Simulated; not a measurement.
## CaP$_{2}$Ru$_{2}$: what changed settings do

All trials start from this input:

```yaml
crystal:
  lattice:
    - [-2.0232976856, 2.0232976856, 4.9636705479]
    - [2.0232976856, -2.0232976856, 4.9636705479]
    - [2.0232976856, 2.0232976856, -4.9636705479]
  atoms:
    - { symbol: Ca, position: [0.0, 0.0, 0.0] }
    - { symbol: P, position: [0.6357114, 0.6357114, 0.0] }
    - { symbol: P, position: [0.3642886, 0.3642886, 0.0] }
    - { symbol: Ru, position: [0.75, 0.25, 0.5] }
    - { symbol: Ru, position: [0.25, 0.75, 0.5] }
basis:
  ecutwfc: 420
kpoints:
  mp_grid: { grid: [6, 6, 6] }
hamiltonian:
  xc: pbe
scf:
  occupations: { method: gaussian, width: 0.1 }
output:
  forces: true
  stress: true
  eigenvalues: true
```

Command:

```bash
dft run input.yaml --threads 1 --pin off --max-ram 1331MiB --backend cpu --events-out ev --progress --plain --runs-dir out
```

The run converges in 7 SCF iterations on 30 irreducible k-points: pressure 2.63 GPa, largest force 0.356 eV/Å, no gap.

These settings were drawn at random to show what each does; none of the numbers is a converged property of the crystal. Each trial's input is given as a difference from the reference's; energies are extrapolated to zero smearing where there is one, and pressure is positive in compression. Charged cells sit in a uniform background, and their pressures hang on that convention.

Trial 1:

```diff
 basis:
+  xc_grid: 1
 hamiltonian:
-  xc: pbe
+  xc: pw92
```

The run converges in 7 SCF iterations on 30 irreducible k-points: pressure -6.19 GPa, largest force 0.083 eV/Å, no gap.

Trial 2:

```diff
 scf:
-  occupations: { method: gaussian, width: 0.1 }
+  occupations: { method: tetrahedron }
+accuracy: high
```

The run converges in 10 SCF iterations on 30 irreducible k-points: energy 0.42 meV per atom above the reference, pressure 2.66 GPa, largest force 0.360 eV/Å, no gap. It warns that the printed bands weren't solved further after the SCF; that forces and stress under tetrahedra may miss the energy's slope.

Trial 3:

```diff
-basis:
-  ecutwfc: 420
+basis: {}
 hamiltonian:
+  pseudopotentials: { kind: nc }
```

The run converges in 10 SCF iterations on 30 irreducible k-points: at 1143 eV, the cutoff that these potentials take when none is typed, pressure 2.67 GPa, largest force 0.363 eV/Å, no gap.

Trial 4:

```diff
 scf:
-  occupations: { method: gaussian, width: 0.1 }
+  occupations: { method: tetrahedron_uncorrected }
```

The run converges in 7 SCF iterations on 30 irreducible k-points: energy 16.8 meV per atom above the reference, pressure 2.87 GPa, largest force 0.404 eV/Å, no gap. It warns that the printed bands weren't solved further after the SCF.

Trial 5:

```diff
+total_charge: 1
```

The run converges in 9 SCF iterations on 30 irreducible k-points: pressure 10.45 GPa (with the neutralising background of the charged cell), largest force 0.006 eV/Å, no gap.

Trial 6:

```diff
 basis:
-  ecutwfc: 420
+  ecutwfc: 270
 hamiltonian:
-  xc: pbe
+  xc: pbesol
 scf:
-  occupations: { method: gaussian, width: 0.1 }
+  occupations: { method: gaussian }
+  n_extra_bands: 20
+  max_iter: 30
+  convergence: { dr2_threshold: "1e-11 eV" }
```

The run converges in 11 SCF iterations on 30 irreducible k-points: pressure -2.63 GPa, largest force 0.124 eV/Å, no gap. It warns that the cutoff lies under the recommended one, 420 eV for these potentials.

Trial 7:

```diff
 basis:
-  ecutwfc: 420
+  ecutwfc: "49 Ry"
 kpoints:
-  mp_grid: { grid: [6, 6, 6] }
+  mp_grid: { grid: [2, 2, 2] }
 hamiltonian:
-  xc: pbe
+  xc: revpbe
+  dispersion: none
 scf:
+  algorithm: density_mixing
+  convergence: { dr2_threshold: "1e-9 eV" }
+  max_iter: 53
```

The run converges in 8 SCF iterations on 4 irreducible k-points: pressure 2.71 GPa, largest force 0.120 eV/Å, no gap. It warns that the SCF threshold is loose for the stress. Forces of revPBE on these PAW sets can be off by 10 %.

Trial 8 (origin moved):

```diff
 crystal:
   atoms:
-    - { symbol: Ca, position: [0.0, 0.0, 0.0] }
-    - { symbol: P, position: [0.6357114, 0.6357114, 0.0] }
-    - { symbol: P, position: [0.3642886, 0.3642886, 0.0] }
-    - { symbol: Ru, position: [0.75, 0.25, 0.5] }
-    - { symbol: Ru, position: [0.25, 0.75, 0.5] }
+    - { symbol: Ca, position: [0.733, 0.942, 0.523] }
+    - { symbol: P, position: [1.3687114, 1.5777114, 0.523] }
+    - { symbol: P, position: [1.0972886, 1.3062886, 0.523] }
+    - { symbol: Ru, position: [1.483, 1.192, 1.023] }
+    - { symbol: Ru, position: [0.983, 1.692, 1.023] }
 kpoints:
-  mp_grid: { grid: [6, 6, 6] }
+  mp_grid: { grid: [4, 4, 4] }
+  band_path: { path: [VBM, CBM], npoints: 5 }
 scf:
+  self_checks: high
```

The run converges in 7 SCF iterations on 13 irreducible k-points: energy 9.41 meV per atom above the reference, pressure 2.55 GPa, largest force 0.406 eV/Å, no gap.

Trial 9:

```diff
+total_charge: 0.1
 scf:
-  occupations: { method: gaussian, width: 0.1 }
+  occupations: { method: cold }
```

The run converges in 7 SCF iterations on 30 irreducible k-points: pressure 3.39 GPa (with the neutralising background of the charged cell), largest force 0.276 eV/Å, no gap.

Trial 10:

```diff
 basis:
-  ecutwfc: 420
+  ecutwfc: 370
 scf:
+  self_checks: high
```

The run converges in 7 SCF iterations on 30 irreducible k-points: energy 2.02 meV per atom above the reference, pressure 2.64 GPa, largest force 0.358 eV/Å, no gap. It warns that the cutoff lies under the recommended one, 420 eV for these potentials.

Time and hardware: 11 timed runs behind this (inputs of 5 atoms) took 3.7 to 38 s of wall time each (median 8.8 s), on one thread (processor not recorded). Of these: revPBE single point, 3.7 s; PBEsol single point, 7.5 s; PBE single point (8 runs), 8 to 38 s each. Each time covers all that its run computed. The program was a development build.
